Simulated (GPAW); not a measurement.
The system is ZrB2.

```
CELL_PARAMETERS angstrom
3.17000 0.00000 0.00000
-1.58500 2.74530 0.00000
0.00000 0.00000 3.53300
ATOMIC_POSITIONS crystal
Zr 0.00000 0.00000 0.00000
B 0.66667 0.33333 0.50000
B 0.33333 0.66667 0.50000
```

- Program: GPAW 26.7.0
- Task: relaxation of cell and atoms
- Functional: PBEsol
- Potentials or basis: PAW data sets generated in the run's folder for this functional
- Cutoff: 800 eV
- Basis: pw
- k mesh: 7 × 7 × 6
- Occupations: fermi-dirac, width 0.05 eV
- Spin: no spin polarisation

At the start: pressure -4.8 GPa; volume 10.25 Å³/atom.

How do energy, volume and symmetry change on relaxing?

Over 5 steps the energy falls by 3.0 meV/atom and the volume is 10.05 Å³/atom (-2.0 %); space group P6/mmm (No. 191, to 0.05 Å).

Step by step:
```tsv
step	energy change (eV)	largest force (eV/Å)	pressure (GPa)	volume (Å³)
1	0.0000	0.0000	-4.83	30.75
2	-0.0036	0.0000	-3.80	30.61
3	-0.0089	0.0000	0.13	30.12
4	-0.0089	0.0000	0.06	30.13
5	-0.0091	0.0000	-0.12	30.14
```

Final structure:
```
Zr B
1.0
     3.15352    0.00000    0.00000
    -1.57676    2.73103    0.00000
     0.00000    0.00000    3.50011
Zr B
1 2
Direct
  0.00000 0.00000 0.00000
  0.66667 0.33333 0.50000
  0.33333 0.66667 0.50000
```

Caveat: the real-space grid changes only in steps as the cell moves.

Time and hardware: the PBEsol cell relaxation behind this (3 atoms in its input) took 43 s on one thread of Intel Xeon 6975P-C (Granite Rapids). The host was shared with other jobs, which can slow a run.
